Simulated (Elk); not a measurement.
## InAgS2: computed DOS

```yaml
crystal:
  lattice:
    - [1.91101, 1.10332, 6.46637]
    - [-1.91101, 1.10332, 6.46637]
    - [0.00000, -2.20665, 6.46637]
  atoms:
    - { symbol: In, position: [0.00000, 0.00000, 0.00000] }
    - { symbol: Ag, position: [0.50000, 0.50000, 0.50000] }
    - { symbol: S, position: [0.25543, 0.25543, 0.25543] }
    - { symbol: S, position: [0.74457, 0.74457, 0.74457] }
```

Structure from Materials Project entry mp-20162 (possibly hypothetical), not relaxed further.

Spin–orbit coupling is left out, though it moves levels of the heavy atoms by tenths of an eV or more.

Computed with Elk 11.2.3 with local patches, DFT, PBE, all-electron APW+lo, Dirac cores, scalar-relativistic bands.

The runs use a Γ-centred 10×10×10 k mesh, Fermi–Dirac smearing of 0.0272 eV, R·Kmax = 8 on the mean sphere radius, lmax = 10, no spin polarisation; Elk's stock basis has no local orbital for empty d or f shells, so empty levels can lie too high; no run of a second program bears this one out, and levels, gaps and moments can depend on Elk's basis and start.

States per eV and cell, averaged over 0.6 eV, from -5.6 to 3.4 eV, with energies (bin centres) from the valence-band top; empty bins are left out. The partial columns, the largest 5 alone, are parts inside the muffin-tin spheres by angular momentum, or the part between the spheres (interstitial), summed over atoms of an element.

```csv
E (eV),total,Ag d,interstitial,S p,In s,In p
-5.4,1.51,0.11,0.58,0.37,0.32,0.00
-4.9,1.43,0.20,0.61,0.45,0.02,0.09
-4.3,3.15,0.92,1.10,0.86,0.01,0.14
-3.7,5.80,3.01,1.36,1.14,0.02,0.10
-3.1,6.89,4.73,1.10,0.75,0.08,0.04
-2.5,6.01,3.73,1.00,0.92,0.08,0.09
-2.0,3.46,1.13,0.88,1.15,0.03,0.10
-1.4,3.15,0.79,0.82,1.26,0.02,0.11
-0.8,2.94,0.76,0.72,1.25,0.01,0.08
-0.2,1.77,0.44,0.41,0.81,0.01,0.03
0.3,0.16,0.02,0.05,0.04,0.02,0.00
0.9,0.40,0.01,0.13,0.07,0.09,0.01
1.5,0.83,0.03,0.27,0.18,0.19,0.02
2.1,1.39,0.06,0.41,0.38,0.32,0.03
2.7,0.76,0.04,0.21,0.23,0.17,0.01
3.2,1.45,0.01,0.65,0.16,0.04,0.15
```

Task: Which of the resolved shells contributes most in the top eV of the valence band?

Result: S p, with 44 % of all states there; Ag d follows with 26 %.

Task: Where is the centre of the filled Ag d states between -15 eV and the top of the filled states?

Result: -2.89 eV from the valence-band top.

The Elk run behind this (4 atoms in its input) needed 4.2 min of wall time on one thread (processor not recorded).
